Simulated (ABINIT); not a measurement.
Here is an ABINIT 10.8.3 (patched build) calculation.

Contents of run.abi:

```
# Pseudopotentials
pp_dirpath "./"
pseudos "Rh.GGA_PBE-JTH.xml, Ti.GGA_PBE-JTH.xml"

# Structure
acell 3.115202 3.115202 3.115202 Angstrom
rprim
     1.0000000000     0.0000000000     0.0000000000
     0.0000000000     1.0000000000     0.0000000000
     0.0000000000     0.0000000000     1.0000000000
ntypat 2
znucl 45 22
natom 2
typat 1 2
xred
    -0.0093810000     0.0090520000     0.0154530000
     0.5074960000     0.4973840000     0.4860700000
chkprim 0
chksymtnons 0
tolsym 1.0e-6

# Plane-wave basis
ecut 435.382180 eV
pawecutdg 32.0

# k points
kptopt 1
ngkpt 9 9 9
nshiftk 1
shiftk 0.0 0.0 0.0

# Exchange and correlation
ixc 11

# Bands and occupations
nband 19
occopt 3
tsmear 0.05 eV

# SCF cycle
nstep 100
tolvrs 1.0e-9

# Output
iomode 3
prtwf 0
prteig 0
prtebands 0
enunit 1
prtden 1
prtvha 1
prtvclmb 1
prtpot 1
```

Potentials or basis: JTH PAW PBE v2.0.

Launch:

```console
$ abinit run.abi > log 2>&1
```

Question: What does it give for the band gap on the k mesh?

Answer: None (metal or under the smearing width).

Question: What does it give for the largest force?

Answer: 0.436 eV/Å.

Question: Predict the pressure.

Answer: -0.1 GPa.

Forces on the atoms (eV/Å):
```
Rh   0.203 -0.139 -0.359
Ti  -0.203  0.139  0.359
```

Timing: the PBE single point behind this (2 atoms in its input) needed 5.3 min of wall time on one thread of Arm Neoverse V1. The host was shared, so the time is rough.
